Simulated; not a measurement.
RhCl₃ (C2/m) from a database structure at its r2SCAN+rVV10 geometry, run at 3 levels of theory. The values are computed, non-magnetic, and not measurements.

The PBE+SOC input:
```yaml
crystal:
  lattice:
    - [2.9808805712, -5.1647343504, 0.018031335]
    - [2.9808805712, 5.1647343504, 0.018031335]
    - [-1.9118098309, 0.0, 5.6622438827]
  atoms:
    - { symbol: Rh, position: [0.1665877615, 0.8334122385, 0.0] }
    - { symbol: Rh, position: [0.8334122385, 0.1665877615, 0.0] }
    - { symbol: Cl, position: [0.9214571468, 0.5724831151, 0.2310019676] }
    - { symbol: Cl, position: [0.4275168849, 0.0785428532, 0.7689980324] }
    - { symbol: Cl, position: [0.7766223757, 0.7766223757, 0.7671384056] }
    - { symbol: Cl, position: [0.2233776243, 0.2233776243, 0.2328615944] }
    - { symbol: Cl, position: [0.5724831151, 0.9214571468, 0.2310019676] }
    - { symbol: Cl, position: [0.0785428532, 0.4275168849, 0.7689980324] }
kpoints:
  mp_grid: { grid: [6, 6, 4] }
  band_path:
    path:
      - [0.0, 0.0, 0.0]
      - [-0.5, 0.5, 0.0]
      - [-0.5, 0.5, 0.5]
      - [0.0, 0.0, 0.5]
      - [-0.5, 0.0, 0.5]
      - [-0.5, 0.0, 0.0]
      - [0.427083, 0.427083, -0.369792]
    npoints: 1
hamiltonian:
  xc: pbe
scf:
  occupations: { method: fixed }
  n_extra_bands: 12
magnetization:
  noncollinear: true
  spin_orbit: true
output:
  forces: true
  stress: true
  eigenvalues: true
  write_density: true
  write_potential: true
  elf: true
  volumetric_format: npy
```

Main results, then, where recorded, the levels near the gap in eV from the Fermi energy (columns number the bands from 0), one row a point of the path (Γ, Y, M, A, L₂, V₂, (0.427, 0.427, -0.370)):
```
Crystal: 8 atoms, lattice volume = 174.702 Å³
Symmetry: 4 space group operations + 4 with time reversal
Magnetic group: BNS 12.59 (UNI 66)
```
```
Basis set: ecut = 420 eV, 3379 PW (Γ)
k-points: 47 of 144
SCF 1 converged in 10 iterations: F = -19291.451314 eV  dr2 = 2.08e-8
Free energy (F): -19291.451314 eV
Fermi energy:    5.595936 eV
--- Forces (eV/Å), atoms counted from 1 ---
  atom   1  Rh      0.00000    -0.00072      0.00000
  atom   2  Rh      0.00000      0.00072      0.00000
  atom   3  Cl    -0.00712      0.00915      0.01159
  atom   4  Cl      0.00712      0.00915    -0.01159
  atom   5  Cl    -0.01476      0.00000    -0.01699
  atom   6  Cl      0.01476      0.00000      0.01699
  atom   7  Cl    -0.00712    -0.00915      0.01159
  atom   8  Cl      0.00712    -0.00915    -0.01159
--- Stress (GPa, compression-positive) ---
        2.698210       0.000000       0.004109
        0.000000       2.687773       0.000000
        0.004110       0.000000       2.225235
  P = ⅓ Tr σ = 2.5371 GPa (25.371 kbar)
```
```tsv
band_70	band_71	band_72	band_73	band_74	band_75	band_76	band_77	band_78	band_79	band_80	band_81
-0.593	-0.593	-0.392	-0.392	-0.231	-0.231	1.569	1.569	1.742	1.742	1.894	1.894
-0.391	-0.391	-0.379	-0.379	0.000	0.000	1.523	1.523	1.921	1.921	1.961	1.961
-0.376	-0.376	-0.311	-0.311	-0.077	-0.077	1.455	1.455	1.662	1.662	1.714	1.714
-0.422	-0.422	-0.374	-0.374	-0.256	-0.256	1.617	1.617	1.763	1.763	1.962	1.962
-0.418	-0.418	-0.311	-0.311	-0.092	-0.092	1.535	1.535	1.803	1.803	1.890	1.890
-0.356	-0.356	-0.335	-0.335	-0.044	-0.044	1.577	1.577	1.651	1.651	1.810	1.810
-0.424	-0.424	-0.240	-0.240	-0.089	-0.089	1.436	1.436	1.647	1.647	1.759	1.759
```

With PBE+SOC the valence top lies at Y and the conduction bottom at k = (0.427, 0.427, -0.370), 1.44 eV higher; the smallest vertical gap, at Y, is 1.52 eV.

Problem. In the first input these blocks are replaced (the band path and keys that only write files left aside):
```yaml
kpoints:
  mp_grid: { grid: [4, 4, 4] }
hamiltonian:
  xc: hse06
scf:
  occupations: { method: fixed }
  n_extra_bands: 6
```
(magnetization left out)
What comes out?

Solution.
```
Basis set: ecut = 420 eV, 3379 PW (Γ)
k-points: 24 of 64
SCF 1 stopped early in 4 iterations: F = -19287.755317 eV  dr2 = 9.67e-5
Exchange kernel: α = 0.2500, screened, ω = 0.2079 Å⁻¹, Wigner–Seitz truncation, v(0) = 1046.7069 eV·Å³, q-mesh 4×4×4
SCF 2 stopped early in 7 iterations: F = -19296.648337 eV  dr2 = 2.13e-5
hybrid outer 1: dexx = +7.758e-2 eV, tail = 2.21e-4 eV
SCF 3 converged in 7 iterations: F = -19296.647811 eV  dr2 = 2.56e-9
hybrid outer 2: dexx = +6.584e-6 eV, tail = 1.44e-7 eV, Δε = 3.95e-3 eV, ΔF = 4.43e-3 eV/Å
SCF 4 converged in 3 iterations: F = -19296.647813 eV  dr2 = 2.96e-9
hybrid outer 3: dexx = +1.178e-8 eV, tail = 6.48e-9 eV, Δε = 2.27e-4 eV, ΔF = 4.30e-5 eV/Å
Free energy (F): -19296.647813 eV
Fermi energy:    4.337468 eV
--- Forces (eV/Å), atoms counted from 1 ---
  atom   1  Rh      0.00000    -0.00082      0.00000
  atom   2  Rh      0.00000      0.00082      0.00000
  atom   3  Cl      0.08326    -0.13910    -0.23594
  atom   4  Cl    -0.08326    -0.13910      0.23594
  atom   5  Cl      0.15636      0.00000      0.23495
  atom   6  Cl    -0.15636      0.00000    -0.23495
  atom   7  Cl      0.08326      0.13910    -0.23594
  atom   8  Cl    -0.08326      0.13910      0.23594
--- Stress (GPa, compression-positive) ---
        0.206987       0.000000      -0.019393
        0.000000       0.205780       0.000000
       -0.019391       0.000000       0.364188
  P = ⅓ Tr σ = 0.2590 GPa (2.590 kbar)
```
```tsv
band_35	band_36	band_37	band_38	band_39	band_40
-0.785	-0.486	-0.411	3.222	3.417	3.503
-0.540	-0.529	0.000	3.129	3.586	3.630
-0.574	-0.297	-0.166	3.100	3.319	3.337
-0.524	-0.508	-0.453	3.274	3.438	3.572
-0.567	-0.346	-0.142	3.175	3.430	3.526
-0.535	-0.480	-0.054	3.191	3.301	3.448
-0.534	-0.279	-0.197	3.078	3.256	3.416
```
HSE06 gives an indirect gap of 3.08 eV, from Y to k = (0.427, 0.427, -0.370); the least direct gap is 3.13 eV at Y. The mean stress, +0.3 GPa, is small, and the program warns that its thresholds are loose for a hybrid's stress.

PBE0. Against the first input these blocks differ (the band path and keys that only write files left aside):
```yaml
kpoints:
  mp_grid: { grid: [4, 4, 4] }
hamiltonian:
  xc: pbe0
scf:
  occupations: { method: fixed }
  n_extra_bands: 6
```
(magnetization left out)

```
Basis set: ecut = 420 eV, 3379 PW (Γ)
k-points: 24 of 64
SCF 1 stopped early in 4 iterations: F = -19287.755668 eV  dr2 = 9.71e-5
SCF 2 stopped early in 8 iterations: F = -19296.856279 eV  dr2 = 3.64e-5
hybrid outer 1: dexx = +1.211e-1 eV, tail = 3.03e-4 eV
SCF 3 converged in 6 iterations: F = -19296.855948 eV  dr2 = 4.80e-9
hybrid outer 2: dexx = +6.265e-6 eV, tail = 1.86e-7 eV, Δε = 3.48e-3 eV, ΔF = 1.41e-3 eV/Å
SCF 4 converged in 3 iterations: F = -19296.855948 eV  dr2 = 2.13e-9
hybrid outer 3: dexx = +1.611e-8 eV, tail = 4.67e-9 eV, Δε = 2.82e-4 eV, ΔF = 1.11e-4 eV/Å
Free energy (F): -19296.855948 eV
Fermi energy:    3.934134 eV
--- Forces (eV/Å), atoms counted from 1 ---
  atom   1  Rh      0.00000    -0.00031      0.00000
  atom   2  Rh      0.00000      0.00031      0.00000
  atom   3  Cl      0.08062    -0.13409    -0.22864
  atom   4  Cl    -0.08062    -0.13409      0.22864
  atom   5  Cl      0.15115      0.00000      0.22901
  atom   6  Cl    -0.15115      0.00000    -0.22901
  atom   7  Cl      0.08062      0.13409    -0.22864
  atom   8  Cl    -0.08062      0.13409      0.22864
--- Stress (GPa, compression-positive) ---
        0.222977       0.000000      -0.020259
        0.000000       0.223072       0.000000
       -0.020258       0.000000       0.389014
  P = ⅓ Tr σ = 0.2784 GPa (2.784 kbar)
```
```tsv
band_35	band_36	band_37	band_38	band_39	band_40
-0.793	-0.496	-0.421	3.996	4.194	4.269
-0.554	-0.529	0.000	3.890	4.361	4.407
-0.585	-0.302	-0.171	3.862	4.087	4.108
-0.535	-0.522	-0.464	4.049	4.215	4.341
-0.571	-0.354	-0.145	3.939	4.198	4.298
-0.549	-0.492	-0.055	3.953	4.072	4.220
-0.545	-0.285	-0.203	3.841	4.022	4.188
```

The PBE0 gap is indirect, 3.84 eV (Y to k = (0.427, 0.427, -0.370)), below the direct gap of 3.89 eV at Y. The mean stress, +0.3 GPa, is small, and the program warns that its thresholds are loose for a hybrid's stress.

The hybrids run on coarser meshes, which limits their stresses and small splittings of levels.

Totals of different functionals, or with and without spin-orbit coupling, can't be compared.

Only the levels marked +SOC include spin-orbit coupling.

Run times: 6 timed runs behind this (inputs of 8 atoms) took 11 s to 4.1 min of wall time each (median 67 s), on 4 threads of Intel Xeon Platinum 8375C (Ice Lake). For example: PBE band structure, 11 s; r2SCAN+rVV10 relaxation, 76 s; PBE0 single point, 4 min; HSE06 single point, 4.1 min. Launch command: `dft run input.yaml --threads 4 --pin off --max-ram 5529MiB --backend cpu --events-out ev --progress --plain --runs-dir out`. Each time covers all that its run computed. The hosts were shared, so the times are rough. The program was a development build.
